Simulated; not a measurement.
## A run on Hf₃Si₂ that went wrong

Someone meant to compute Hf₃Si₂ with PBE, plane waves and PAW and wrote this input.

```yaml
crystal:
  lattice:
    - [6.98985191, 0.0, 0.0]
    - [0.0, 6.98985191, 0.0]
    - [0.0, 0.0, 3.66328402]
  atoms:
    - { symbol: Hf, position: [0.67322933, 0.82677067, 0.5] }
    - { symbol: Hf, position: [0.82677067, 0.32677067, 0.5] }
    - { symbol: Hf, position: [0.32677067, 0.17322933, 0.5] }
    - { symbol: Hf, position: [0.17322933, 0.67322933, 0.5] }
    - { symbol: Hf, position: [0.5, 0.5, 0.0] }
    - { symbol: Hf, position: [0.0, 0.0, 0.0] }
    - { symbol: Si, position: [0.62360275, 0.12360275, 0.0] }
    - { symbol: Si, position: [0.87639725, 0.62360275, 0.0] }
    - { symbol: Si, position: [0.12360275, 0.37639725, 0.0] }
    - { symbol: Si, position: [0.37639725, 0.87639725, 0.0] }
basis:
  ecutwfc: 420
kpoints:
  mp_grid: { grid: [1, 1, 1] }
hamiltonian:
  xc: pbe
scf:
  occupations: { method: gaussian, width: 0.1 }
output:
  forces: true
  stress: true
  eigenvalues: true
```

Command:

```bash
dft run input.yaml --threads 2 --pin off --max-ram 5120MiB --backend cpu --events-out ev --progress --plain --runs-dir out
```

The program printed (HF is the Harris–Foulkes energy, dr2 the density residual in eV):

```text
Pseudopotential: Hf, paw, valence charge 26, recommended cutoff 420 eV (normal)
Pseudopotential: Si, paw, valence charge 4, recommended cutoff 420 eV (normal)
Crystal: 10 atoms, lattice volume = 178.981 Å³
Basis set: ecut = 420 eV, 3489 PW (Γ), exchange–correlation on 96×96×50 points (8 copies of the dense FFT grid, shifted against one another)
Bands: 104, of which v1, the nominal top of the filled ones, is band 86 counted from 1 (85 counted from 0)
Symmetry: 16 space group operations
Space group: P4/mbm (ITA 127), of the structure as read, at distance tolerance 5.6e-5 Å
k-points: 1
Initial density: superposition of atomic densities, corrected by the library's trained network
SCF iter   1: HF=-96876.858640 eV  Δρ=3.57e-2  dr2=2.71e0
SCF iter   2: HF=-96876.432024 eV  Δρ=2.15e-2  dr2=8.97e-1
SCF iter   3: HF=-96876.252050 eV  Δρ=2.68e-3  dr2=1.06e-2
SCF iter   4: HF=-96876.246523 eV  Δρ=1.58e-3  dr2=5.02e-3
automatic band count: iteration 4 solves 100 bands in place of 104: the levels show a gap, and the empty bands left out lie too high to hold charge; the band table lists the bands solved (type scf.n_extra_bands for more)
   ...
SCF iter   7: HF=-96876.244157 eV  Δρ=2.81e-5  dr2=1.40e-6
SCF iter   8: HF=-96876.244156 eV  Δρ=8.97e-6  dr2=9.35e-8
SCF iter   9: F=-96876.244156 eV  HF=-96876.244156 eV  Δρ=3.22e-6  dr2=1.23e-8
SCF 1 converged in 9 iterations: F = -96876.244156 eV  dr2 = 1.23e-8
SCF converged after 9 iterations
Free energy (F): -96876.244156 eV
E sigma→0 (E₀):  -96876.244156 eV
Entropy (-TS):   -0.000001 eV (-0.000 meV/atom)
Fermi energy:    18.446538 eV
--- Forces (eV/Å), atoms counted from 1 ---
  atom   1  Hf    -0.82121236     0.82121236    -0.00000000
  atom   2  Hf     0.82121236     0.82121236     0.00000000
  atom   3  Hf     0.82121236    -0.82121236     0.00000000
  atom   4  Hf    -0.82121236    -0.82121236    -0.00000000
  atom   5  Hf     0.00000000     0.00000000    -0.00000000
  atom   6  Hf     0.00000000     0.00000000     0.00000000
  atom   7  Si    -1.70943583    -1.70943583     0.00000000
  atom   8  Si     1.70943583    -1.70943583    -0.00000000
  atom   9  Si    -1.70943583     1.70943583     0.00000000
  atom  10  Si     1.70943583     1.70943583     0.00000000
--- Stress (GPa, compression-positive) ---
       -9.147757      -0.000000       0.000000
       -0.000000      -9.147757       0.000000
        0.000000       0.000000      12.467947
  P = ⅓ Tr σ = -1.9425 GPa (-19.425 kbar)
```

Task: Which fault does the input hold?
A. A Hubbard U on a species that isn't in the cell
B. Too few SCF iterations allowed
C. No spin polarisation on a magnet
D. One k-point for a metal
E. Cartesian positions typed as fractional ones

Result: D. One point can't sample a Fermi surface. The cure is a converged mesh.

Mended input, as a difference:

```diff
 kpoints:
-  mp_grid: { grid: [1, 1, 1] }
+  mp_grid: { grid: [6, 6, 10] }
```

Result of the mended run: no gap, a pressure of 1.99 GPa. The faulty run's energy lay 311 meV per atom higher.

The mended run took 97 s on 2 threads of Intel(R) Xeon(R) Processor @ 2.50GHz (Skylake/Cascade Lake), with other jobs on the host, peak memory 1.1 GiB.